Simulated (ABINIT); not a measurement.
A calculation with ABINIT 10.8.3 (patched build) of HfPbO3 (ASE script, structure typed inline):

Contents of run.py:

```python
import json, os
import numpy as np
from ase.units import GPa
from ase.calculators.abinit import Abinit, AbinitProfile
from ase import Atoms

atoms = Atoms(['Pb', 'Hf', 'O', 'O', 'O'],
              cell=[[4.155481, 0.0, 0.0], [0.0, 4.155481, 0.0], [0.0, 0.0, 4.155481]],
              scaled_positions=[[0.0, 0.0, 0.0], [0.5, 0.5, 0.5], [0.5, 0.5, 0.0], [0.5, 0.0, 0.5], [0.0, 0.5, 0.5]],
              pbc=True)

profile = AbinitProfile(command='abinit', pp_paths=[os.path.abspath('pseudos')])
params = dict(
    pps='pawxml', xc='PBE',
    ecut=625.8619,
    pawecutdg=1224.5124,
    kptopt=1,
    ngkpt=[7, 7, 7],
    nshiftk=1,
    shiftk=[0.0, 0.0, 0.0],
    ixc=11,
    nband=27,
    occopt=3,
    tsmear=0.05,
    nstep=100,
    tolvrs=1e-09,
    prtwf=0,
    prtden=0,
)

atoms.calc = Abinit(profile=profile, directory='run', **params)
energy = atoms.get_potential_energy()
forces = atoms.get_forces()
stress = atoms.get_stress()
print(f'energy {energy:.6f} eV')
print('forces (eV/A)')
print(np.round(forces, 5))
print('stress (GPa, Voigt, tension positive)', np.round(stress / GPa, 4))
json.dump(dict(energy=energy, forces=forces.tolist(), stress=stress.tolist(), cell=atoms.cell.tolist(), frac=atoms.get_scaled_positions(wrap=False).tolist()), open('results.json', 'w'))
```

Potentials or basis: JTH PAW PBE v2.0.

Launch:

```console
$ python run.py
```

The cell comes from a database or a generator and needn't be the stable form of this composition.

**Question.** Write the same calculation in another form: native input, structure typed inline.

**Answer.** As run:

The input run.abi:

```
# Pseudopotentials
pp_dirpath "./"
pseudos "Pb.GGA_PBE-JTH.xml, Hf.GGA_PBE-JTH.xml, O.GGA_PBE-JTH.xml"

# Structure
acell 4.155481 4.155481 4.155481 Angstrom
rprim
     1.0000000000     0.0000000000     0.0000000000
     0.0000000000     1.0000000000     0.0000000000
     0.0000000000     0.0000000000     1.0000000000
ntypat 3
znucl 82 72 8
natom 5
typat 1 2 3 3 3
xcart
     0.0000000000     0.0000000000     0.0000000000
     3.9263605030     3.9263605030     3.9263605030
     3.9263605030     3.9263605030     0.0000000000
     3.9263605030     0.0000000000     3.9263605030
     0.0000000000     3.9263605030     3.9263605030

# Plane-wave basis
ecut 625.861884 eV
pawecutdg 45.0

# k points
kptopt 1
ngkpt 7 7 7
nshiftk 1
shiftk 0.0 0.0 0.0

# Exchange and correlation
ixc 11

# Bands and occupations
nband 27
occopt 3
tsmear 0.05 eV

# SCF cycle
nstep 100
tolvrs 1.0e-9

# Output
iomode 3
prtwf 0
prtden 0
prteig 0
prtebands 0
enunit 1
```

Potentials or basis: JTH PAW PBE v2.0.

Launch:

```console
$ abinit run.abi > log 2>&1
```

Both were run:

|  | ASE script, structure typed inline | native input, structure typed inline |
| --- | --- | --- |
| Pressure | -0.1 GPa | -0.1 GPa |
| Band gap on the k mesh | 2.69 eV, indirect (least direct gap 2.83 eV) | 2.69 eV, indirect (least direct gap 2.83 eV) |
| Valence electrons inside the program's atomic spheres | Pb 11.21; Hf 9.60; O 4.57 | Pb 11.21; Hf 9.60; O 4.57 |

Keys that steer only the numerical path or the files written may differ.

Caveat: spin-orbit coupling is left out, which as a rule narrows the gap of such compounds by several tenths of an eV; an odd mesh through Γ misses points on the zone boundary, where band edges often lie.

Timing: two timed runs behind this (PBE single point; inputs of 5 atoms) needed 1.7 min of wall time each, on one thread of Arm Neoverse V2. The hosts were shared with other jobs, which can slow a run.
